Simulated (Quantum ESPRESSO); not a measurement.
# SiTe2 (P-3m1) in Quantum ESPRESSO: further runs

Aim: see how the results for SiTe2 move with the level of theory and the settings. Levels: PBEsol, LDA. Tasks: band structure, single point, equation of state.

Everything below comes from runs of Quantum ESPRESSO 7.5. Logs are shortened: lines on timing, memory, paths and dates and some standing lists are left out, and cuts for length are marked.

**1. The structure**

The structure is trigonal, space group P-3m1 (No. 164). The conventional cell has a = 3.800 Å, b = 3.800 Å, c = 7.079 Å, α = 90.00°, β = 90.00°, γ = 120.00°. Around Te (site symmetry 3m) lie 3 Si at 2.72 Å. Si (site symmetry -3m) has 6 Te at 2.72 Å as nearest neighbours.

The cell comes from a database or a generator and needn't be the stable form of this composition.

**2. Band structure, PBEsol**

File pw.in:

```
&CONTROL
  calculation = 'scf'
  prefix = 'pwscf'
  outdir = './tmp'
  pseudo_dir = './pseudo'
  tprnfor = .true.
  tstress = .true.
  disk_io = 'low'
/
&SYSTEM
  ibrav = 0
  celldm(1) = 8
  nat = 3
  ntyp = 2
  ecutwfc = 45
  ecutrho = 360
  nbnd = 14
  occupations = 'smearing'
  smearing = 'fd'
  degauss = 0.00367493
/
&ELECTRONS
  conv_thr = 6d-10
  electron_maxstep = 120
  mixing_beta = 0.5
/
ATOMIC_SPECIES
Te   127.6000 te_pbesol_v1.uspp.F.UPF
Si    28.0850 si_pbesol_v1.uspp.F.UPF
CELL_PARAMETERS alat
  0.8977310185502   0.0000000000000   0.0000000000000
 -0.4488655092633   0.7774578678198   0.0000000000000
  0.0000000000000   0.0000000000000   1.6721918135704
ATOMIC_POSITIONS crystal
Te     0.6666666667    0.3333333333    0.2265916000
Te     0.3333333333    0.6666666667    0.7734084000
Si     0.0000000000    0.0000000000    0.0000000000
K_POINTS automatic
8 8 4 0 0 0
```

File bands.in:

```
&CONTROL
  calculation = 'bands'
  prefix = 'pwscf'
  outdir = './tmp'
  pseudo_dir = './pseudo'
  disk_io = 'low'
  verbosity = 'high'
/
&SYSTEM
  ibrav = 0
  celldm(1) = 8
  nat = 3
  ntyp = 2
  ecutwfc = 45
  ecutrho = 360
  nbnd = 14
  occupations = 'smearing'
  smearing = 'fd'
  degauss = 0.00367493
/
&ELECTRONS
  conv_thr = 1d-08
  electron_maxstep = 120
  mixing_beta = 0.5
  diago_full_acc = .true.
  startingwfc = 'random'
/
ATOMIC_SPECIES
Te   127.6000 te_pbesol_v1.uspp.F.UPF
Si    28.0850 si_pbesol_v1.uspp.F.UPF
CELL_PARAMETERS alat
  0.8977310185502   0.0000000000000   0.0000000000000
 -0.4488655092633   0.7774578678198   0.0000000000000
  0.0000000000000   0.0000000000000   1.6721918135704
ATOMIC_POSITIONS crystal
Te     0.6666666667    0.3333333333    0.2265916000
Te     0.3333333333    0.6666666667    0.7734084000
Si     0.0000000000    0.0000000000    0.0000000000
K_POINTS crystal
60
 0.0000000000  0.0000000000  0.0000000000 1
 0.0625000000  0.0000000000  0.0000000000 1
 0.1250000000  0.0000000000  0.0000000000 1
 0.1875000000  0.0000000000  0.0000000000 1
 0.2500000000  0.0000000000  0.0000000000 1
 0.3125000000  0.0000000000  0.0000000000 1
 0.3750000000  0.0000000000  0.0000000000 1
 0.4375000000  0.0000000000  0.0000000000 1
 0.5000000000  0.0000000000  0.0000000000 1
 0.4583333333  0.0833333333  0.0000000000 1
 0.4166666667  0.1666666667  0.0000000000 1
 0.3750000000  0.2500000000  0.0000000000 1
 0.3333333333  0.3333333333  0.0000000000 1
 0.2962962963  0.2962962963  0.0000000000 1
 0.2592592593  0.2592592593  0.0000000000 1
 0.2222222222  0.2222222222  0.0000000000 1
 0.1851851852  0.1851851852  0.0000000000 1
 0.1481481481  0.1481481481  0.0000000000 1
 0.1111111111  0.1111111111  0.0000000000 1
 0.0740740741  0.0740740741  0.0000000000 1
 0.0370370370  0.0370370370  0.0000000000 1
 0.0000000000  0.0000000000  0.0000000000 1
 0.0000000000  0.0000000000  0.1666666667 1
 0.0000000000  0.0000000000  0.3333333333 1
 0.0000000000  0.0000000000  0.5000000000 1
 0.0555555556  0.0000000000  0.5000000000 1
 0.1111111111  0.0000000000  0.5000000000 1
 0.1666666667  0.0000000000  0.5000000000 1
 0.2222222222  0.0000000000  0.5000000000 1
 0.2777777778  0.0000000000  0.5000000000 1
 0.3333333333  0.0000000000  0.5000000000 1
 0.3888888889  0.0000000000  0.5000000000 1
 0.4444444444  0.0000000000  0.5000000000 1
 0.5000000000  0.0000000000  0.5000000000 1
 0.4666666667  0.0666666667  0.5000000000 1
 0.4333333333  0.1333333333  0.5000000000 1
 0.4000000000  0.2000000000  0.5000000000 1
 0.3666666667  0.2666666667  0.5000000000 1
 0.3333333333  0.3333333333  0.5000000000 1
 0.3030303030  0.3030303030  0.5000000000 1
 0.2727272727  0.2727272727  0.5000000000 1
 0.2424242424  0.2424242424  0.5000000000 1
 0.2121212121  0.2121212121  0.5000000000 1
 0.1818181818  0.1818181818  0.5000000000 1
 0.1515151515  0.1515151515  0.5000000000 1
 0.1212121212  0.1212121212  0.5000000000 1
 0.0909090909  0.0909090909  0.5000000000 1
 0.0606060606  0.0606060606  0.5000000000 1
 0.0303030303  0.0303030303  0.5000000000 1
 0.0000000000  0.0000000000  0.5000000000 1
 0.5000000000  0.0000000000  0.5000000000 1
 0.5000000000  0.0000000000  0.3750000000 1
 0.5000000000  0.0000000000  0.2500000000 1
 0.5000000000  0.0000000000  0.1250000000 1
 0.5000000000  0.0000000000  0.0000000000 1
 0.3333333333  0.3333333333  0.0000000000 1
 0.3333333333  0.3333333333  0.1250000000 1
 0.3333333333  0.3333333333  0.2500000000 1
 0.3333333333  0.3333333333  0.3750000000 1
 0.3333333333  0.3333333333  0.5000000000 1
```

Potentials or basis: GBRV 1.5 PBEsol.

Started as:

```sh
OMP_NUM_THREADS=1 mpirun -n 2 pw.x -nk 2 -in pw.in > pw.out
OMP_NUM_THREADS=1 mpirun -n 2 pw.x -nk 2 -in bands.in > bands.out
```

pw.out:

```text
This program is part of the open-source Quantum ESPRESSO suite
     for quantum simulation of materials; please cite
         "P. Giannozzi et al., J. Phys.:Condens. Matter 21 395502 (2009);
         "P. Giannozzi et al., J. Phys.:Condens. Matter 29 465901 (2017);
         "P. Giannozzi et al., J. Chem. Phys. 152 154105 (2020);
     in publications or presentations arising from this work. More details at

     Message from routine setup:
     using ibrav=0 with symmetry is DISCOURAGED, use correct ibrav instead

     K-points division:     npool     =       2
     Subspace diagonalization in iterative solution of the eigenvalue problem:
     a serial algorithm will be used

     G-vector sticks info
     --------------------
     sticks:   dense  smooth     PW     G-vecs:    dense   smooth      PW
     Sum        1285     649    199                68937    24357    3937

     Using Slab Decomposition

     bravais-lattice index     =            0
     lattice parameter (alat)  =       8.0000  a.u.
     unit-cell volume          =     597.5567 (a.u.)^3
     number of atoms/cell      =            3
     number of atomic types    =            2
     number of electrons       =        16.00
     number of Kohn-Sham states=           14
     kinetic-energy cutoff     =      45.0000  Ry
     charge density cutoff     =     360.0000  Ry
     scf convergence threshold =      6.0E-10
     mixing beta               =       0.5000
     number of iterations used =            8  plain     mixing
     Exchange-correlation= SLA  PW   PSX  PSC
                           (   1   4  10   8   0   0   0)

     celldm(1)=   8.000000  celldm(2)=   0.000000  celldm(3)=   0.000000
     celldm(4)=   0.000000  celldm(5)=   0.000000  celldm(6)=   0.000000

     crystal axes: (cart. coord. in units of alat)
               a(1) = (   0.897731   0.000000   0.000000 )
               a(2) = (  -0.448866   0.777458   0.000000 )
               a(3) = (   0.000000   0.000000   1.672192 )

     reciprocal axes: (cart. coord. in units 2 pi/alat)
               b(1) = (  1.113919  0.643122 -0.000000 )
               b(2) = (  0.000000  1.286243  0.000000 )
               b(3) = (  0.000000 -0.000000  0.598018 )

     PseudoPot. # 1 for Te read from file:
     te_pbesol_v1.uspp.F.UPF
     Pseudo is Ultrasoft + core correction, Zval =  6.0
     Generated by new atomic code, or converted to UPF format
     Using radial grid of  891 points,  5 beta functions with:
                l(1) =   0
                l(2) =   0
                l(3) =   1
                l(4) =   1
                l(5) =   2
     Q(r) pseudized with  6 coefficients,  rinner =    1.800   1.800   1.800
                                                       1.800   1.800

     PseudoPot. # 2 for Si read from file:
     si_pbesol_v1.uspp.F.UPF
     Pseudo is Ultrasoft + core correction, Zval =  4.0
     Generated by new atomic code, or converted to UPF format
     Using radial grid of  899 points,  6 beta functions with:
                l(1) =   0
                l(2) =   0
                l(3) =   1
                l(4) =   1
                l(5) =   2
                l(6) =   2
     Q(r) pseudized with  8 coefficients,  rinner =    0.900   0.900   0.900
                                                       0.900   0.900

     atomic species   valence    mass     pseudopotential
     Te                6.00   127.60000     Te( 1.00)
     Si                4.00    28.08500     Si( 1.00)

     12 Sym. Ops., with inversion, found

   Cartesian axes

     site n.     atom                  positions (alat units)
         1        Te     tau(   1) = (   0.4488655   0.2591526   0.3789046  )
         2        Te     tau(   2) = (  -0.0000000   0.5183052   1.2932872  )
         3        Si     tau(   3) = (   0.0000000   0.0000000   0.0000000  )

     number of k points=    35  Fermi-Dirac smearing, width (Ry)=  0.0037
                       cart. coord. in units 2pi/alat
        k(    1) = (   0.0000000   0.0000000   0.0000000), wk =   0.0078125
        k(    2) = (   0.0000000   0.0000000   0.1495044), wk =   0.0156250
        k(    3) = (   0.0000000   0.0000000  -0.2990088), wk =   0.0078125
        k(    4) = (   0.0000000   0.1607804   0.0000000), wk =   0.0468750
        k(    5) = (   0.0000000   0.1607804   0.1495044), wk =   0.0468750
        k(    6) = (   0.0000000   0.1607804  -0.2990088), wk =   0.0468750
[... 27 lines left out ...]
        k(   34) = (  -0.1392399   0.4019510  -0.1495044), wk =   0.0937500
        k(   35) = (  -0.1392399   0.5627315  -0.1495044), wk =   0.0937500

     Dense  grid:    68937 G-vectors     FFT dimensions: (  45,  45,  81)

     Smooth grid:    24357 G-vectors     FFT dimensions: (  32,  32,  60)

     Initial potential from superposition of free atoms

     starting charge      15.9989, renormalised to      16.0000
     Starting wfcs are   12 randomized atomic wfcs +    2 random wfcs

     Self-consistent Calculation

     iteration #  1     ecut=    45.00 Ry     beta= 0.50
     Davidson diagonalization with overlap
     ethr =  1.00E-02,  avg # of iterations =  6.4

     Threshold (ethr) on eigenvalues was too large:
     Diagonalizing with lowered threshold

     Davidson diagonalization with overlap
     ethr =  1.75E-04,  avg # of iterations =  4.1

     total energy              =     -62.41822755 Ry
     estimated scf accuracy    <       0.02957548 Ry
[... 50 lines left out ...]
     iteration #  9     ecut=    45.00 Ry     beta= 0.50
     Davidson diagonalization with overlap
     ethr =  2.41E-11,  avg # of iterations =  2.0

     End of self-consistent calculation

          k = 0.0000 0.0000 0.0000 (  3047 PWs)   bands (ev):

    -7.8913  -5.9378  -0.8245   4.6162   4.9317   4.9317   5.4660   5.4660
     6.4846   8.6108   8.8797   8.8797  10.3863  12.2172
[... 53 lines left out ...]
    -6.2719  -5.2199  -1.6773   0.5909   2.7357   2.9494   4.1035   5.0804
     5.3269   8.6611   8.9977  10.1376  10.2092  13.5626

          k = 0.0000-0.6431 0.0000 (  3026 PWs)   bands (ev):

    -5.5877  -5.2930  -2.1866   0.2580   2.3464   2.7203   3.8077   5.0998
     5.3585   8.3388   9.4139   9.7815  10.8109  13.2207

          k = 0.0000-0.6431 0.1495 (  3046 PWs)   bands (ev):

    -5.5664  -5.3047  -2.2323   0.1645   2.5954   2.7430   4.1095   5.0185
     5.0748   8.3962   9.0819  10.0168  10.0518  12.9737

          k = 0.0000-0.6431-0.2990 (  3052 PWs)   bands (ev):

    -5.5422  -5.3193  -2.2763   0.0785   2.7667   2.9150   4.3369   4.8538
     4.9393   8.1698   9.0463   9.4214  10.2767  13.6571

          k = 0.1392 0.2412 0.0000 (  3059 PWs)   bands (ev):
[... 86 lines left out ...]
    -6.3039  -5.1636  -1.7172   0.7129   2.4555   2.9281   4.1708   5.1478
     5.2430   8.7993   9.4900  10.0372  10.5492  12.4921

          k =-0.1392 0.4020-0.1495 (  3048 PWs)   bands (ev):

    -6.6142  -5.2422  -1.2339   1.1741   1.9229   3.1504   3.8177   4.9674
     6.4837   9.0246   9.8094  10.3386  11.0667  11.7793

          k =-0.1392 0.5627-0.1495 (  3046 PWs)   bands (ev):

    -5.7567  -5.0980  -2.1548   0.4436   1.9026   2.5968   3.8582   4.6438
     5.9462   8.9847   9.3687  10.1185  10.5274  12.6723

     the Fermi energy is     5.5490 ev

!    total energy              =     -62.42454696 Ry
     estimated scf accuracy    <          6.7E-11 Ry
     smearing contrib. (-TS)   =      -0.00083280 Ry
     internal energy E=F+TS    =     -62.42371416 Ry

     The total energy is F=E-TS. E is the sum of the following terms:
     one-electron contribution =       3.26194207 Ry
     hartree contribution      =       5.61143832 Ry
     xc contribution           =     -32.94397768 Ry
     ewald contribution        =     -38.35311687 Ry

     convergence has been achieved in   9 iterations

     Forces acting on atoms (cartesian axes, Ry/au):

     atom    1 type  1   force =     0.00000000    0.00000000    0.00425731
     atom    2 type  1   force =     0.00000000    0.00000000   -0.00425731
     atom    3 type  2   force =     0.00000000    0.00000000    0.00000000

     Total force =     0.006021     Total SCF correction =     0.000012

     Computing stress (Cartesian axis) and pressure

          total   stress  (Ry/bohr**3)                   (kbar)     P=      -14.23
  -0.00014410   0.00000000  -0.00000000          -21.20        0.00       -0.00
   0.00000000  -0.00014410  -0.00000000            0.00      -21.20       -0.00
   0.00000000   0.00000000  -0.00000201            0.00        0.00       -0.30

=------------------------------------------------------------------------------=
   JOB DONE.
=------------------------------------------------------------------------------=
```

Run time: 36 s. Hardware: 2 MPI ranks of Arm Neoverse V2, shared host; peak memory 0.38 GiB.

Results:

```yaml
Free_energy: -849.3292 eV
Pressure: -1.4 GPa
Largest_force: 0.109 eV/Å
Band_gap_on_the_k_mesh: none (metal or under the smearing width)
```

Forces on the atoms (eV/Å):
```
Te   0.000  0.000  0.109
Te   0.000  0.000 -0.109
Si   0.000  0.000  0.000
```

Stress tensor (GPa, compression positive):
```
-2.12  0.00  0.00
 0.00 -2.12  0.00
 0.00  0.00 -0.03
```

Levels at the corners of the path, in eV from the Fermi level:
```
point  band 4  band 5  band 6  band 7  band 8  band 9  band 10  band 11  band 12  band 13
    Γ   -0.93   -0.62   -0.62   -0.08   -0.08    0.94     3.06     3.33     3.33     4.84
    M   -5.29   -3.20   -2.83   -1.74   -0.45   -0.19     2.79     3.86     4.23     5.26
    K   -4.39   -4.39   -4.23   -1.73   -1.73    0.34     4.87     4.87     5.41     7.02
    Γ   -0.93   -0.62   -0.62   -0.08   -0.08    0.94     3.06     3.33     3.33     4.84
    A   -2.53   -0.63   -0.63   -0.03   -0.03    1.73     2.92     3.19     3.19     6.52
    L   -5.47   -2.78   -2.63   -1.21   -0.70   -0.61     2.62     3.50     3.87     4.73
    H   -4.62   -4.62   -4.37   -1.04   -1.04    1.05     3.39     3.39     3.97     7.23
    A   -2.53   -0.63   -0.63   -0.03   -0.03    1.73     2.92     3.19     3.19     6.52
    L   -5.47   -2.78   -2.63   -1.21   -0.70   -0.61     2.62     3.50     3.87     4.73
    M   -5.29   -3.20   -2.83   -1.74   -0.45   -0.19     2.79     3.86     4.23     5.26
    K   -4.39   -4.39   -4.23   -1.73   -1.73    0.34     4.87     4.87     5.41     7.02
    H   -4.62   -4.62   -4.37   -1.04   -1.04    1.05     3.39     3.39     3.97     7.23
```

Caveat: spin-orbit coupling is left out, which moves the levels of the heavy elements; this functional lacks dispersion, which binds the layers, so the pressure and a relaxed spacing across them are unreliable.

**3. Single point, LDA, 27.75 Å³/atom**

File pw.in:

```
&CONTROL
  calculation = 'scf'
  prefix = 'pwscf'
  outdir = './tmp'
  pseudo_dir = './pseudo'
  tprnfor = .true.
  tstress = .true.
  disk_io = 'nowf'
/
&SYSTEM
  ibrav = 0
  nat = 3
  ntyp = 2
  ecutwfc = 45
  ecutrho = 360
  nbnd = 14
  occupations = 'smearing'
  smearing = 'fd'
  degauss = 0.00367493
/
&ELECTRONS
  conv_thr = 6d-10
  electron_maxstep = 120
  mixing_beta = 0.5
/
ATOMIC_SPECIES
Te   127.6000 te_lda_v1.uspp.F.UPF
Si    28.0850 si_lda_v1.uspp.F.UPF
CELL_PARAMETERS angstrom
   3.7228879833    0.0000000000    0.0000000000
  -1.8614439916    3.2241155689    0.0000000000
   0.0000000000    0.0000000000    6.9345746998
ATOMIC_POSITIONS crystal
Te     0.6666666667    0.3333333333    0.2265916000
Te     0.3333333333    0.6666666667    0.7734084000
Si     0.0000000000    0.0000000000    0.0000000000
K_POINTS automatic
8 8 4 0 0 0
```

Potentials or basis: GBRV 1.5 LDA.

Started as:

```sh
OMP_NUM_THREADS=1 mpirun -n 2 pw.x -nk 2 -in pw.in > pw.out
```

Run time: 14 s. Hardware: 2 MPI ranks of Arm Neoverse V2, shared host; peak memory 0.36 GiB.

The run converged. Its results:

| Property | Result |
| --- | --- |
| Free energy | -853.1347 eV |
| Pressure | 1.2 GPa |
| Largest force | 0.576 eV/Å |
| Band gap on the k mesh | none (metal or under the smearing width) |

(Continued in part 2 of 2.)
